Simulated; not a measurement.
## Debugging a calculation of TiRh

Someone meant to compute TiRh with PBE, plane waves and PAW and wrote this input.

```yaml
crystal:
  lattice:
    - [3.115202, 0.0, 0.0]
    - [0.0, 3.115202, 0.0]
    - [0.0, 0.0, 3.115202]
  atoms:
    - { symbol: Ti, position: [0.5, 0.5, 0.5] }
    - { symbol: Rh, position: [0.0, 0.0, 0.0] }
basis:
  ecutwfc: 420
kpoints:
  mp_grid: { grid: [1, 1, 1] }
hamiltonian:
  xc: pbe
scf:
  occupations: { method: gaussian, width: 0.1 }
output:
  forces: true
  stress: true
  eigenvalues: true
```

Output, shortened (HF is the Harris–Foulkes energy, dr2 the density residual in eV):

```text
Pseudopotential: Ti, paw, valence charge 12, recommended cutoff 420 eV (normal)
Pseudopotential: Rh, paw, valence charge 17, recommended cutoff 420 eV (normal)
Crystal: 2 atoms, lattice volume = 30.231 Å³
Basis set: ecut = 420 eV, 619 PW (Γ), exchange–correlation on 48×48×48 points (8 copies of the dense FFT grid, shifted against one another)
Bands: 19, of which v1, the nominal top of the filled ones, is band 15 counted from 1 (14 counted from 0)
Symmetry: 48 space group operations
Space group: Pm-3m (ITA 221), of the structure as read, at distance tolerance 3.1e-5 Å
k-points: 1
Initial density: superposition of atomic densities, corrected by the library's trained network
SCF iter   1: HF=-8910.956331 eV  Δρ=5.78e-2  dr2=4.88e-1
SCF iter   2: HF=-8910.879639 eV  Δρ=2.86e-2  dr2=1.03e-1
SCF iter   3: HF=-8910.882549 eV  Δρ=1.14e-2  dr2=1.41e-2
SCF iter   4: HF=-8910.884082 eV  Δρ=4.24e-4  dr2=2.23e-5
SCF iter   5: HF=-8910.884101 eV  Δρ=1.15e-4  dr2=2.08e-6
SCF iter   6: F=-8910.884100 eV  HF=-8910.884100 eV  Δρ=1.68e-5  dr2=4.37e-8
SCF 1 converged in 6 iterations: F = -8910.884100 eV  dr2 = 4.37e-8
SCF converged after 6 iterations
Free energy (F): -8910.884100 eV
E sigma→0 (E₀):  -8910.839160 eV
Entropy (-TS):   -0.089881 eV (-44.940 meV/atom)
Fermi energy:    19.517639 eV
--- Forces (eV/Å), atoms counted from 1 ---
  atom   1  Ti     0.00000000    -0.00000000     0.00000000
  atom   2  Rh     0.00000000     0.00000000     0.00000000
--- Stress (GPa, compression-positive) ---
      -30.433600       0.000000      -0.000000
        0.000000     -30.433600       0.000000
        0.000000       0.000000     -30.433600
  P = ⅓ Tr σ = -30.4336 GPa (-304.336 kbar)
```

Problem. What is the cause?
A. Plain mixing at a large step in a long cell
B. One k-point for a metal
C. Starting moments far too small
D. Fixed occupations on a metal
E. No empty bands beside a smearing

Solution. B. One point can't sample a Fermi surface. The cure is a converged mesh.

Fix:

```diff
 kpoints:
-  mp_grid: { grid: [1, 1, 1] }
+  mp_grid: { grid: [14, 14, 14] }
```

With the mended input the run converges and gives a pressure of -1.00 GPa, no gap. The faulty run's energy lay 3.42 eV per atom lower.

Of two timed runs behind this (PBE single point; inputs of 2 atoms), the shorter took 0.3 s of wall time and the longer 2.3 s, on 2 threads (processor not recorded). The program was a development build.
